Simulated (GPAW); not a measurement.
Crystal: Si.

```
CELL_PARAMETERS angstrom
0.00000 2.72185 2.72185
2.72185 0.00000 2.72185
2.72185 2.72185 0.00000
ATOMIC_POSITIONS crystal
Si 0.50000 0.50000 0.50000
Si 0.75000 0.75000 0.75000
```

- Program: GPAW 26.7.0
- Task: single point
- Functional: PBEsol
- Potentials or basis: PAW data sets generated in the run's folder for this functional
- Cutoff: 600 eV
- Basis: pw
- k mesh: 8 × 8 × 8
- Occupations: fermi-dirac, width 0.05 eV
- Spin: no spin polarisation

On this cell: pressure -0.3 GPa; largest force zero by symmetry; band gap on the k mesh 0.52 eV, indirect (least direct gap 2.52 eV).

The same run follows on a disturbed copy (atoms moved at random, drawn with an rms of 0.05 Å):

```
Si
1.0
     0.00000    2.72185    2.72185
     2.72185    0.00000    2.72185
     2.72185    2.72185    0.00000
Si
2
Direct
  0.50931 0.48936 0.50317
  0.74387 0.75191 0.74386
```

Q: What does the disturbed cell give?

A: The energy moves by +15.5 meV/atom; pressure -0.1 GPa; largest force 0.892 eV/Å; band gap on the k mesh 0.11 eV, indirect (least direct gap 1.99 eV).

Forces in eV/Å, atoms in the order of the input:
```
Si   0.097 -0.882 -0.082
Si  -0.097  0.882  0.082
```

Stress tensor (GPa, compression positive):
```
-0.02  0.26  2.62
 0.26 -0.31 -0.30
 2.62 -0.30 -0.02
```

A k mesh can miss the band edges.

Of two timed runs behind this (PBEsol single point; inputs of 2 atoms), the shorter took 9.4 s of wall time and the longer 64 s, on one thread of Arm Neoverse V2. The hosts were shared with other jobs.
